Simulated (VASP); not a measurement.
Cu2O (Cuprite):

```
Cu O
1.0
     4.26000    0.00000    0.00000
     0.00000    4.26000    0.00000
     0.00000    0.00000    4.26000
Cu O
4 2
Direct
  0.75000 0.25000 0.75000
  0.75000 0.75000 0.25000
  0.25000 0.75000 0.75000
  0.25000 0.25000 0.25000
  0.50000 0.50000 0.50000
  0.00000 0.00000 0.00000
```

* Program: VASP 6.6.1
* Task: relaxation of cell and atoms
* Functional: revPBE
* Dispersion: D3
* Potentials or basis: VASP PAW PBE potentials, release 64 (Cu, O)
* Cutoff: 600 eV
* k mesh: 6 × 6 × 6
* Occupations: fermi-dirac, width 0.05 eV
* Spin: no spin polarisation

At the start: pressure 3.1 GPa; volume 12.88 Å³/atom.

**Question.** How do energy, volume and symmetry change on relaxing?

**Answer.** Over 3 steps the energy falls by 3.7 meV/atom and the volume is 13.27 Å³/atom (+3.0 %); space group Pn-3m (No. 224, to 0.05 Å).

The path:
```
step  energy change (eV)  largest force (eV/Å)  pressure (GPa)  volume (Å³)
   1              0.0000                0.0000            3.11        77.31
   2             -0.0209                0.0000           -0.63        80.15
   3             -0.0219                0.0000            0.00        79.63
```

Final structure:
```cif
data_structure
_symmetry_space_group_name_H-M 'P 1'
_symmetry_Int_Tables_number 1
_cell_length_a 4.3021
_cell_length_b 4.3021
_cell_length_c 4.3021
_cell_angle_alpha 90.000
_cell_angle_beta 90.000
_cell_angle_gamma 90.000
_cell_volume 79.63
loop_
_atom_site_label
_atom_site_type_symbol
_atom_site_fract_x
_atom_site_fract_y
_atom_site_fract_z
_atom_site_occupancy
Cu1 Cu 0.75000 0.25000 0.75000 1
Cu2 Cu 0.75000 0.75000 0.25000 1
Cu3 Cu 0.25000 0.75000 0.75000 1
Cu4 Cu 0.25000 0.25000 0.25000 1
O1 O 0.50000 0.50000 0.50000 1
O2 O 0.00000 0.00000 0.00000 1
```

Caveat: the PAW data sets were made with another functional, which shifts forces and pressure a little.

Run time: the revPBE+D3 cell relaxation behind this (6 atoms in its input) needed 2.3 min of wall time on one MPI rank of Intel Xeon Platinum 8488C (Sapphire Rapids). Launch command: `mpirun -np 1 vasp_std > vasp.out`. The host was shared with other jobs.
